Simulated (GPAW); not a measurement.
The system is MgO.

```
Mg O
1.0
     0.00000    2.09700    2.09700
     2.09700    0.00000    2.09700
     2.09700    2.09700    0.00000
Mg O
1 1
Direct
  0.00000 0.00000 0.00000
  0.50000 0.50000 0.50000
```

The cell is a database's computed one.

- Program: GPAW 26.7.0
- Task: relaxation of cell and atoms
- Functional: PBE
- Potentials or basis: GPAW PAW data sets (gpaw-data 1.2.1)
- Cutoff: 800 eV
- Basis: pw
- k mesh: 11 × 11 × 11
- Occupations: fermi-dirac, width 0.05 eV
- Spin: no spin polarisation

At the start: pressure 7.0 GPa; volume 9.22 Å³/atom.

How do energy, volume and symmetry change on relaxing?

Over 3 steps the energy falls by 8.7 meV/atom and the volume is 9.61 Å³/atom (+4.2 %); space group Fm-3m (No. 225, to 0.05 Å).

Step by step:
| step | energy change (eV) | largest force (eV/Å) | pressure (GPa) | volume (Å³) |
| --- | --- | --- | --- | --- |
| 1 | 0.0000 | 0.0000 | 6.97 | 18.44 |
| 2 | -0.0063 | 0.0000 | 5.45 | 18.60 |
| 3 | -0.0174 | 0.0000 | 0.22 | 19.21 |

Final structure:
```xyz
2
Lattice="0.0000 2.1257 2.1257 2.1257 0.0000 2.1257 2.1257 2.1257 0.0000" Properties=species:S:1:pos:R:3 pbc="T T T"
Mg    0.0000    0.0000    0.0000
O     2.1257    2.1257    2.1257
```

Caveat: the real-space grid changes only in steps as the cell moves.

Time and hardware: the PBE cell relaxation behind this (2 atoms in its input) needed 20 s of wall time on one thread of Intel Xeon 6975P-C (Granite Rapids). The host was shared, so the time is rough.
